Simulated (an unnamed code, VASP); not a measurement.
# One calculation of GaAs, two programs

```
As Ga
1.0
     3.99359    0.00000    0.00000
    -1.99680    3.45855    0.00000
     0.00000    0.00000    6.58611
As Ga
2 2
Direct
  0.66667 0.33333 0.87402
  0.33333 0.66667 0.37402
  0.66667 0.33333 0.49998
  0.33333 0.66667 0.99998
```

Measurements of this composition are mostly on another form, of space group No. 216.

Alike in both runs: task single point; functional PBE; k mesh 8 × 8 × 4; occupations gaussian, width 0.017 eV; no spin polarisation.

```csv
,VASP,unnamed code
version,VASP 6.6.1,unnamed code
potentials or method,"VASP PAW PBE potentials, release 64 (As, Ga_d)",unnamed-code PAW
plane-wave cutoff (eV),520,420
valence electrons in the cell,36,56
```

|  | VASP | unnamed code | unnamed code less VASP |
| --- | --- | --- | --- |
| gap on the k mesh at the Fermi level (eV) | 0.47 | 0.47 | -0.004 |
| least direct gap on the mesh (eV) | 0.47 | 0.47 | -0.004 |
| pressure (GPa) | 2.9 | 2.7 | -0.16 |
| largest component of the traceless stress (GPa) | 0.07 | 0.08 | +0.007 |
| rms of the force components (eV/Å) | 0.009 | 0.008 | -0.0005 |

Atom by atom the forces differ by 0.000 eV/Å (rms over components). The functional is the same, so the differences come from potentials, cutoffs and numerics. The two sets of potentials don't hold the same shells in valence.

A k mesh can miss the band edges. Expect the measured gap to be larger: semilocal functionals such as PBE lack the derivative discontinuity.

Time and hardware:

- unnamed code: 8.6 s of wall time on 2 threads of an Intel Xeon at 2.5 GHz (Skylake/Cascade Lake), started by `dft run input.yaml --threads 2 --pin off --max-ram 5632MiB --backend cpu --events-out ev --progress --plain --runs-dir out`.

Each run was timed once on a host shared with other jobs, which can slow it. A run may also have computed things that aren't shown. The unnamed code was a development build. These times show the scale of the cost.
